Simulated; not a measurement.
## Sensitivity of the gradients in SF6 to the input

Cell: a computed structure from the Materials Project (it need not be an observed phase), atoms as given.

```cif
data_structure
_symmetry_space_group_name_H-M 'P 1'
_symmetry_Int_Tables_number 1
_cell_length_a 8.1049
_cell_length_b 8.1049
_cell_length_c 4.6128
_cell_angle_alpha 90.000
_cell_angle_beta 90.000
_cell_angle_gamma 120.000
_cell_volume 262.41
loop_
_atom_site_label
_atom_site_type_symbol
_atom_site_fract_x
_atom_site_fract_y
_atom_site_fract_z
_atom_site_occupancy
S1 S 0.66667 0.33333 0.94663 1
S2 S 0.33333 0.66667 0.05337 1
S3 S 0.00000 0.00000 0.50000 1
F4 F 0.24154 0.75846 0.85592 1
F5 F 0.24154 0.48308 0.85592 1
F6 F 0.51692 0.75846 0.85592 1
F7 F 0.09175 0.90825 0.30257 1
F8 F 0.09175 0.18350 0.30257 1
F9 F 0.81650 0.90825 0.30257 1
F10 F 0.18350 0.09175 0.69743 1
F11 F 0.90825 0.81650 0.69743 1
F12 F 0.90825 0.09175 0.69743 1
F13 F 0.42508 0.57492 0.25104 1
F14 F 0.42508 0.85016 0.25104 1
F15 F 0.14984 0.57492 0.25104 1
F16 F 0.85016 0.42508 0.74896 1
F17 F 0.57492 0.14984 0.74896 1
F18 F 0.57492 0.42508 0.74896 1
F19 F 0.75846 0.24154 0.14408 1
F20 F 0.75846 0.51692 0.14408 1
F21 F 0.48308 0.24154 0.14408 1
```

Atom numbers follow the list; atoms alike are taken as one site, whose name carries the number of the first.

Reference run. All values are calculated (DFT, PBE, plane waves and PAW, scalar-relativistic, 420 eV cutoff, Γ-centred 4×4×5 k-points, Fermi–Dirac smearing 0.02 eV), not measured.

(1) The input is changed as follows: `basis.ecutwfc`: not typed → 600 eV. What happens to V_zz (10²¹ V/m²) and η?

Results:

(1) 

```csv
site,atom,V_zz reference,η reference,V_zz changed,η changed
F4,4,28.0,0.00,28.1,0.00
F7,7,27.9,0.00,28.0,0.00
```

The largest change of V_zz is on F7, from 27.9 to 28.0. Sites with |V_zz| of 0.02 or less aren't listed. SCF iterations: 7 and 7.

On the reference run: At this cell the PBE pressure is 5 GPa, so with PBE the cell would grow if it were relaxed. The entry's cell may itself be off. The largest force is 0.5 eV/Å, so the atoms aren't at the calculated equilibrium and relaxing them would move these values.

Cost: of two timed runs behind this (inputs of 21 atoms), the shorter took 29 s of wall time and the longer 44 s, on one thread of Arm Neoverse V2. Launch command: `dft run input.yaml --threads 1 --pin off --max-ram 2560MiB --backend cpu --events-out ev --progress --plain --runs-dir out`. The hosts were shared with other jobs. The program was a development build.
